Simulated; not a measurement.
RbMnF3:

```
CELL_PARAMETERS angstrom
4.23247 0.00000 0.00000
0.00000 4.23247 0.00000
0.00000 0.00000 4.23247
ATOMIC_POSITIONS crystal
Rb 0.00000 0.00000 0.00000
Mn 0.50000 0.50000 0.50000
F 0.00000 0.50000 0.50000
F 0.50000 0.50000 0.00000
F 0.50000 0.00000 0.50000
```

The cell is a database's computed one.

```yaml
Program: an electronic-structure code
Task: single point
Functional: PBEsol
Potentials_or_basis: built-in PAW
Cutoff: "420 eV (not typed: the program's choice for these potentials)"
k_mesh: 6 × 6 × 6
Occupations: fermi-dirac, width 0.05 eV
Spin: collinear spin, ferromagnetic start
Starting_moments: "[0.0, 4.0, 0.0, 0.0, 0.0] μB"
```

On this cell: pressure -0.5 GPa; largest force zero by symmetry; net moment 5.00 μB per cell; site moments Rb +0.00; Mn +4.17; F +0.08 μB; band gap on the k mesh 1.38 eV, indirect (least direct gap 2.06 eV).

The same run follows on a disturbed copy (atoms moved at random, drawn with an rms of 0.05 Å):

```
Rb Mn F
1.0
     4.23247    0.00000    0.00000
     0.00000    4.23247    0.00000
     0.00000    0.00000    4.23247
Rb Mn F
1 1 3
Direct
  0.00570 0.00189 0.99707
  0.49879 0.50865 0.49382
  0.99692 0.50648 0.50230
  0.49440 0.50974 0.99940
  0.49815 0.00425 0.50350
```

Problem. What changes?

Solution. The energy moves by +1.0 meV/atom; pressure -0.4 GPa; largest force 0.165 eV/Å; net moment 5.00 μB per cell; site moments Rb +0.00; Mn +4.15; F +0.08, +0.07 μB; band gap on the k mesh 1.38 eV, indirect (least direct gap 2.06 eV).

Forces in eV/Å, atoms in the order of the input:
```
Rb  -0.057  0.043  0.002
Mn  -0.009 -0.103  0.129
F    0.033 -0.017 -0.032
F    0.027 -0.035 -0.060
F    0.006  0.112 -0.039
```

Caveats: a cell with one magnetic atom can't hold antiferromagnetic order, which such compounds often take; the PAW data sets come from PBE, with cores solved anew for the run's functional, which leaves a small shift of forces and pressure.

A k mesh can miss the band edges.

Of two timed runs behind this (PBEsol single point; inputs of 5 atoms), the shorter needed 4.3 s of wall time and the longer 45 s, on one thread of Intel Xeon at 2.3 GHz. Launch command: `dft run input.yaml --threads 1 --pin off --max-ram 3584MiB --backend cpu --events-out ev --progress --plain --runs-dir out`. The hosts were shared, so the times are rough. The program was a development build.
